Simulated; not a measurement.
The elements of this relaxed crystal are hidden behind letters.

```
lattice vectors (Å)
   2.7116    1.5655    4.4951
  -2.7116    1.5655    4.4951
   0.0000   -3.1310    4.4951
fractional positions
X 0.7785 0.7785 0.7785
X 0.2785 0.2785 0.2785
Z 0.0037 0.0037 0.0037
Z 0.5037 0.5037 0.5037
Q 0.0509 0.5792 0.4912
Q 0.5792 0.4912 0.0509
Q 0.4912 0.0509 0.5792
Q 0.9912 0.0792 0.5509
Q 0.5509 0.9912 0.0792
Q 0.0792 0.5509 0.9912
```

All numbers below come from an electronic-structure code, DFT PBE, scalar-relativistic, plane waves, PAW. Plane waves to 420 eV, a 6×6×6 mesh through Γ for the 10-atom cell and 0.02 eV Gaussian smearing; no spin polarisation.

- Space group: R3c (No. 161)
- Conventional cell: a = 5.423 Å, c = 13.485 Å
- Volume per atom: 11.45 Å³
- Density: 8.24 g/cm³
- Formation energy: −2.044 eV/atom
- Gap on the 6×6×6 mesh of the 10-atom cell: 2.91 eV

Energies are uncorrected and count from the elements' standard states at the same level.

Question: X is a p-block element of period 3, Z is a p-block element of period 6 and Q is a p-block element of period 2. Which elements are they?

Answer: X = Al, Z = Bi, Q = O, so the formula is AlBiO3. Density times volume gives a mean mass of 8.24 × 11.45/1.6605 = 56.8 u per atom, and this set has 56.8 u. Al is surrounded by 6 O at 1.89–2.00 Å; Bi is surrounded by 3 O at 2.33 Å and 3 O at 2.52 Å; O has 2 Al at 1.89–2.00 Å, 1 Bi at 2.33 Å and 1 Bi at 2.52 Å. Other sets within the hints have nearly the same mass, so mass alone doesn't settle it; this one was computed.

These runs have no spin–orbit coupling, which can matter for Bi. Kohn–Sham gaps at this level usually fall short of measured ones. The missing spin–orbit coupling can work the other way here. A structure relaxed within its symmetry needn't be a true minimum.

Wall times with 10 atoms in the input, where recorded: PBE single point, 13 s; PBE cell relaxation (2 runs), 1.7 min each. They ran on one thread of Intel Xeon at 2.7 GHz. Launch command: `dft run input.yaml --threads 1 --pin off --max-ram 2560MiB --backend cpu --events-out ev --progress --plain --runs-dir out`. The times give a sense of scale, and aren't a controlled comparison. The hosts were shared, so the times are rough. The program was a development build.
